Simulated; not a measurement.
Write the native input for the program that does the following.

| Property | Result |
| --- | --- |
| Task | band structure |
| Functional | PBE |
| Potentials or basis | all-electron LAPW, scalar-relativistic |
| Cutoff | 266 eV (chosen from the basis error) |
| Basis error allowed | 0.002 eV/atom |
| k mesh | 6 × 6 × 6 |
| Occupations | fermi-dirac, width 0.05 eV |
| Spin | no spin polarisation |

SiRu:

```xyz
8
Lattice="4.7086 0.0000 0.0000 0.0000 4.7086 0.0000 0.0000 0.0000 4.7086" Properties=species:S:1:pos:R:3 pbc="T T T"
Ru    0.6093    0.6093    0.6093
Ru    1.7450    4.0993    2.9636
Ru    2.9636    1.7450    4.0993
Ru    4.0993    2.9636    1.7450
Si    3.9438    3.9438    3.9438
Si    3.1191    0.7648    1.5895
Si    1.5895    3.1191    0.7648
Si    0.7648    1.5895    3.1191
```

The cell comes from a database or a generator and needn't be the stable form of this composition.

One way to write it, as run:

input.yaml

```yaml
crystal:
  lattice:
    - [4.70859538, 0.0, 0.0]
    - [0.0, 4.70859538, 0.0]
    - [0.0, 0.0, 4.70859538]
  atoms:
    - { symbol: Ru, position: [0.12940551, 0.12940551, 0.12940551] }
    - { symbol: Ru, position: [0.37059449, 0.87059449, 0.62940551] }
    - { symbol: Ru, position: [0.62940551, 0.37059449, 0.87059449] }
    - { symbol: Ru, position: [0.87059449, 0.62940551, 0.37059449] }
    - { symbol: Si, position: [0.83757773, 0.83757773, 0.83757773] }
    - { symbol: Si, position: [0.66242227, 0.16242227, 0.33757773] }
    - { symbol: Si, position: [0.33757773, 0.66242227, 0.16242227] }
    - { symbol: Si, position: [0.16242227, 0.33757773, 0.66242227] }
kpoints:
  mp_grid: { grid: [6, 6, 6] }
  band_path:
    path:
      - [0.0, 0.0, 0.0]
      - [0.0, 0.5, 0.0]
      - [0.5, 0.5, 0.0]
      - [0.0, 0.0, 0.0]
      - [0.5, 0.5, 0.5]
      - [0.0, 0.5, 0.0]
    npoints: 10
scf:
  occupations: { method: fermi_dirac, width: 0.05 }
hamiltonian:
  xc: pbe
  pseudopotentials: { kind: all_electron, lapw: { basis_error: 0.002 } }
output:
  forces: true
  stress: true
  eigenvalues: true
```

Potentials or basis: all-electron LAPW, scalar-relativistic.

Launch:

```bash
$ dft run input.yaml --threads 4 --pin off --max-ram 12288MiB --backend cpu --events-out ev --progress --plain --runs-dir out
```

Results of the run:

- Pressure: 4.3 GPa
- Largest force: 0.100 eV/Å
- Band gap on the k mesh: 0.27 eV, indirect (least direct gap 0.34 eV)
- Band gap along the path: 0.24 eV, indirect (least direct gap 0.36 eV)

Run time: 77 s on 4 threads of Intel(R) Xeon(R) Processor @ 2.50GHz (Skylake/Cascade Lake), with other jobs on the host, peak memory 0.95 GiB.
